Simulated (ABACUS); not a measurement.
# SiO2: relaxation of cell and atoms with AM05

Crystal: SiO2.

```
CELL_PARAMETERS angstrom
3.97557 2.29530 2.61654
-3.97557 2.29530 2.61654
0.00000 -4.59060 2.61654
ATOMIC_POSITIONS crystal
Si 0.28433 0.50000 0.71567
Si 0.50000 0.71567 0.28433
Si 0.71567 0.28433 0.50000
O 0.33352 0.66648 0.00000
O 0.66648 0.00000 0.33352
O 0.00000 0.33352 0.66648
O 0.69051 0.50000 0.30949
O 0.50000 0.30949 0.69051
O 0.30949 0.69051 0.50000
```

The cell comes from a database or a generator and needn't be the stable form of this composition.

```
Program                                       : ABACUS 3.10.1
Task                                          : relaxation of cell and atoms
Functional                                    : AM05
Potentials or basis                           : SG15 ONCV 1.2 PBE
Cutoff                                        : 1361 eV
Density cutoff                                : 5442 eV
Basis                                         : DZP LCAO (the cutoffs set its grid)
k mesh                                        : 4 × 4 × 4
Occupations                                   : fermi-dirac, width 0.05 eV
Spin                                          : no spin polarisation
Radial cutoff of the potentials (pseudo_rcut) : 7 bohr
Orbital files                                 : Si Si_confined-atom_7au_2s2p1d.orb, O O_confined-atom_6au_2s2p1d.orb
Max steps of the relaxation                   : 60
Force threshold                               : 0.02 eV/Å
Optimiser                                     : cg
Stress threshold                              : 0.5 kbar
SCF threshold on the density                  : 1e-07
Max SCF steps                                 : 100
Eigensolver                                   : genelpa
Mixing                                        : broyden
Mixing share                                  : 0.7
Symmetry key                                  : 1
Bands                                         : 29
```

The relaxed volume is 16.66 Å³/atom, the relaxed cell is a = 5.364 Å, b = 5.364 Å, c = 5.364 Å, α = 97.54°, β = 97.54°, γ = 97.54° and the space group after relaxing (to 0.05 Å) is R32 (No. 155). The energy gained by relaxing is 41.1 meV/atom and the ionic steps are 21. The pressure after relaxing is 0.0 GPa. The largest force after relaxing is 0.019 eV/Å. The mulliken charges are Si +0.40, +0.39; O -0.20, -0.17, -0.15, -0.22, -0.25 e.

Forces on the atoms (eV/Å):
```
Si   0.003  0.005  0.000
Si   0.003 -0.005  0.000
Si  -0.006  0.000  0.000
O   -0.019  0.000  0.000
O    0.009  0.016  0.000
O    0.009 -0.016  0.000
O    0.004  0.008  0.000
O    0.004 -0.008  0.000
O   -0.009  0.000  0.000
```

Step by step:
| step | energy change (eV) | largest force (eV/Å) | pressure (GPa) | volume (Å³) |
| --- | --- | --- | --- | --- |
| 1 | 0.0000 | 1.3561 | 10.37 | 143.26 |
| 2 | 0.3787 | 1.4382 | -11.69 | 166.55 |
| 3 | -0.3591 | 0.0766 | -0.55 | 152.22 |
| 4 | -0.3591 | 0.0766 | -0.55 | 152.22 |
| 5 | -0.3620 | 0.2043 | 0.24 | 151.05 |
| 6 | -0.3623 | 0.1436 | 0.04 | 151.34 |
| 7 | -0.3649 | 0.1315 | 0.26 | 150.68 |
| 8 | -0.3649 | 0.1129 | 0.24 | 150.72 |
| 9 | -0.3667 | 0.0704 | -0.22 | 150.77 |
| 10 | -0.3667 | 0.0746 | -0.24 | 150.78 |
| 11 | -0.3677 | 0.0622 | -0.22 | 150.62 |
| 12 | -0.3688 | 0.0361 | -0.17 | 150.28 |
| 13 | -0.3693 | 0.0418 | 0.00 | 150.13 |
| 14 | -0.3694 | 0.0492 | 0.09 | 150.06 |
| 15 | -0.3697 | 0.0168 | 0.02 | 150.11 |
| 16 | -0.3698 | 0.0397 | -0.05 | 150.17 |
| 17 | -0.3699 | 0.0205 | -0.07 | 150.17 |
| 18 | -0.3700 | 0.0241 | -0.10 | 150.17 |
| 19 | -0.3701 | 0.0238 | -0.07 | 150.10 |
| 20 | -0.3702 | 0.0228 | 0.02 | 149.90 |
| 21 | -0.3702 | 0.0188 | -0.02 | 149.90 |

Final structure:
```
Si O
1.0
     4.03381    2.32892    2.65935
    -4.03381    2.32892    2.65935
     0.00000   -4.65784    2.65935
Si O
3 6
Cartesian
  -0.8688 -1.5048 3.9890
  -0.8688 1.5048 3.9890
  1.7376 0.0000 3.9890
  -1.3952 2.3289 2.6593
  2.7145 0.0438 2.6593
  -1.3193 -2.3727 2.6593
  0.7897 1.3678 3.9890
  0.7897 -1.3678 3.9890
  -1.5794 0.0000 3.9890
```

It took 99 s on 4 MPI ranks on Intel(R) Xeon(R) Platinum 8488C (Sapphire Rapids), on a shared host, peak memory 0.48 GiB a rank.

Caveat: the atomic orbitals were generated for these runs and aren't a published set; Mulliken charges move with the basis; the potentials were made for another functional, which shifts forces and pressure; the basis of atomic orbitals isn't converged, which shifts pressures, moduli and gaps.
